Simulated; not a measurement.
## CsSb, a database entry at a rescaled volume

```
CELL_PARAMETERS angstrom
7.55548 0.00000 0.00000
0.00000 7.32607 0.00000
0.00000 0.00000 13.23880
ATOMIC_POSITIONS crystal
Cs 0.41380 0.92500 0.03160
Cs 0.08620 0.07500 0.53160
Cs 0.91380 0.57500 0.96840
Cs 0.58620 0.42500 0.46840
Sb 0.31510 0.16040 0.28040
Sb 0.18490 0.83960 0.78040
Sb 0.81510 0.33960 0.71960
Sb 0.68490 0.66040 0.21960
Sb 0.42420 0.42680 0.13580
Sb 0.07580 0.57320 0.63580
Sb 0.92420 0.07320 0.86420
Sb 0.57580 0.92680 0.36420
Cs 0.14300 0.65830 0.33480
Cs 0.35700 0.34170 0.83480
Cs 0.64300 0.84170 0.66520
Cs 0.85700 0.15830 0.16520
```

Method: r2SCAN, no spin polarisation; PAW, plane waves to 500 eV, 4×4×2 Γ-centred mesh, methfessel-paxton occupations (width 0.0102 eV), atoms fixed.

Band edges: Within 0.7 eV of the edges, the states project mainly on Sb p (88 %) below the gap and on Sb p (57 %) and Cs s (14 %) above it.
Formation energy: -0.61 eV an atom against the elements' usual phases (free molecules for gases, crystals otherwise, with no correction for O₂ or N₂), so it is bound against them; other compounds may still compete. Relaxing would lower it.
Electronic structure: The gap is 0.84 eV, direct at the points sampled. A semilocal functional usually gives too small a gap.
Forces: The largest is on Sb10 (and as large on other atoms): 0.16 eV/Å, components (0.08, 0.00, -0.14). It makes 135° with the line to a nearest neighbour, Sb7 at 2.84 Å, pointing away from it.

Origin: a database entry at a rescaled volume. Caveats: no spin-orbit coupling, which can shift this gap by tenths of an eV.

The run behind this (16 atoms in its input) needed 1.7 min (wall time) on 4 threads (processor not recorded). The program was a development build.
